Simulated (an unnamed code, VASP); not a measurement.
# GaAs: VASP beside the unnamed code

```
As Ga
1.0
     3.99359    0.00000    0.00000
    -1.99680    3.45855    0.00000
     0.00000    0.00000    6.58611
As Ga
2 2
Cartesian
  1.9968 1.1529 5.7564
  0.0000 2.3057 2.4633
  1.9968 1.1529 3.2929
  0.0000 2.3057 6.5860
```

Measurements of this composition are mostly on another form, of space group No. 216.

Alike in both runs: task single point; functional PBE; k mesh 8 × 8 × 4; occupations gaussian, width 0.023 eV; no spin polarisation.

|  | VASP | unnamed code |
| --- | --- | --- |
| version | VASP 6.6.1 | unnamed code |
| potentials or method | VASP PAW PBE potentials, release 64 (As, Ga_d) | unnamed-code PAW |
| plane-wave cutoff (eV) | 520 | 420 |
| valence electrons in the cell | 36 | 56 |

VASP gave:

```
gap on the k mesh at the Fermi level (eV)       : 0.47
least direct gap on the mesh (eV)               : 0.47
pressure (GPa)                                  : 2.9
largest component of the traceless stress (GPa) : 0.07
rms of the force components (eV/Å)              : 0.009
```

Q: Which values does the unnamed code return?

A: gap on the k mesh at the Fermi level (eV): 0.47; least direct gap on the mesh (eV): 0.47; pressure (GPa): 2.7; largest component of the traceless stress (GPa): 0.08; rms of the force components (eV/Å): 0.008.

Atom by atom the forces differ by 0.000 eV/Å (rms over components). The two sets of potentials don't hold the same shells in valence.

A k mesh can miss the band edges.

Run times:

- unnamed code: 6.7 s of wall time on 2 threads of an Intel Xeon at 2.5 GHz (Skylake/Cascade Lake), started by `dft run input.yaml --threads 2 --pin off --max-ram 5632MiB --backend cpu --events-out ev --progress --plain --runs-dir out`.

Each run was timed once on a shared host, so it is rough. A run may also have computed things that aren't shown. The unnamed code was a development build.
